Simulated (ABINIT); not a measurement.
Wanted: the native input for an ABINIT 10.8.3 (patched build) run.

```
Task                : single point
Functional          : PBE
Potentials or basis : PseudoDojo NC SR PBE v0.4.1 standard
Cutoff              : 1252 eV
k mesh              : 7 × 7 × 7
Occupations         : fermi-dirac, width 0.05 eV
Spin                : no spin polarisation
```

The system is LuH2.

```
CELL_PARAMETERS angstrom
0.00000 2.51650 2.51650
2.51650 0.00000 2.51650
2.51650 2.51650 0.00000
ATOMIC_POSITIONS crystal
Lu 0.00000 0.00000 0.00000
H 0.75000 0.75000 0.75000
H 0.25000 0.25000 0.25000
```

These files were run (other wordings do the same):

run.abi

```
# Pseudopotentials
pp_dirpath "./"
pseudos "Lu.upf, H.upf"

# Structure
acell 6.7252866457 6.7252866457 6.7252866457
rprim
     0.0000000000     0.7071067812     0.7071067812
     0.7071067812     0.0000000000     0.7071067812
     0.7071067812     0.7071067812     0.0000000000
ntypat 2
znucl 71 1
natom 3
typat 1 2 2
xred
     0.0000000000     0.0000000000     0.0000000000
     0.7500000000     0.7500000000     0.7500000000
     0.2500000000     0.2500000000     0.2500000000

# Plane-wave basis
ecut 46.0

# k points
kptopt 1
ngkpt 7 7 7
nshiftk 1
shiftk 0.0 0.0 0.0

# Exchange and correlation
ixc 11

# Bands and occupations
nband 18
occopt 3
tsmear 0.00183747

# SCF cycle
nstep 100
tolvrs 1.0e-10

# Output
iomode 3
prtwf 0
prtden 0
prteig 0
prtebands 0
```

Potentials or basis: PseudoDojo NC SR PBE v0.4.1 standard.

Run with:

```sh
$ mpirun --bind-to none -np 4 abinit run.abi > log 2>&1
```

Results of the run:

* Band gap on the k mesh: none (metal or under the smearing width)
* Valence electrons inside the program's atomic spheres: Lu 21.51; H 1.50

Wall time 18 s on 4 MPI ranks on Arm Neoverse V2 (shared host), peak memory 0.32 GiB a rank.
